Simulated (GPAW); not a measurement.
Te2Pt (Moncheite):

```
Pt Te
1.0
     4.01000    0.00000    0.00000
    -2.00500    3.47276    0.00000
     0.00000    0.00000    5.20100
Pt Te
1 2
Cartesian
  0.0000 0.0000 0.0000
  2.0050 1.1576 3.9007
  0.0000 2.3152 1.3002
```

* Program: GPAW 26.7.0
* Task: relaxation of cell and atoms
* Functional: PBE
* Potentials or basis: GPAW PAW data sets (gpaw-data 1.2.1)
* Cutoff: 600 eV
* Basis: pw
* k mesh: 6 × 6 × 4
* Occupations: fermi-dirac, width 0.05 eV
* Spin: no spin polarisation

At the start: pressure 7.8 GPa; volume 24.14 Å³/atom.

How do energy, volume and symmetry change on relaxing?

Over 13 steps the energy falls by 43.2 meV/atom and the volume is 25.77 Å³/atom (+6.7 %); space group P-3m1 (No. 164, to 0.05 Å).

Step by step:
| step | energy change (eV) | largest force (eV/Å) | pressure (GPa) | volume (Å³) |
| --- | --- | --- | --- | --- |
| 1 | 0.0000 | 0.9867 | 7.84 | 72.43 |
| 2 | -0.0720 | 0.6038 | 5.03 | 73.66 |
| 3 | -0.1262 | 0.0122 | 0.69 | 75.95 |
| 4 | -0.1270 | 0.0473 | 0.22 | 76.26 |
| 5 | -0.1272 | 0.0565 | 0.11 | 76.37 |
| 6 | -0.1278 | 0.0633 | -0.14 | 76.71 |
| 7 | -0.1285 | 0.0450 | -0.26 | 77.05 |
| 8 | -0.1290 | 0.0058 | -0.21 | 77.27 |
| 9 | -0.1292 | 0.0190 | -0.09 | 77.30 |
| 10 | -0.1293 | 0.0297 | 0.00 | 77.27 |
| 11 | -0.1295 | 0.0335 | 0.10 | 77.23 |
| 12 | -0.1296 | 0.0241 | 0.12 | 77.24 |
| 13 | -0.1297 | 0.0081 | 0.07 | 77.30 |

Final structure:
```
Pt Te
1.0
     4.07810    0.00000    0.00000
    -2.03905    3.53174    0.00000
     0.00000    0.00000    5.36686
Pt Te
1 2
Cartesian
  0.0000 0.0000 0.0000
  2.0391 1.1772 4.0041
  0.0000 2.3545 1.3627
```

Caveat: the real-space grid changes only in steps as the cell moves.

Timing: the PBE cell relaxation behind this (3 atoms in its input) needed 6.9 min of wall time on one thread of Arm Neoverse V1. The host was shared, so the time is rough.
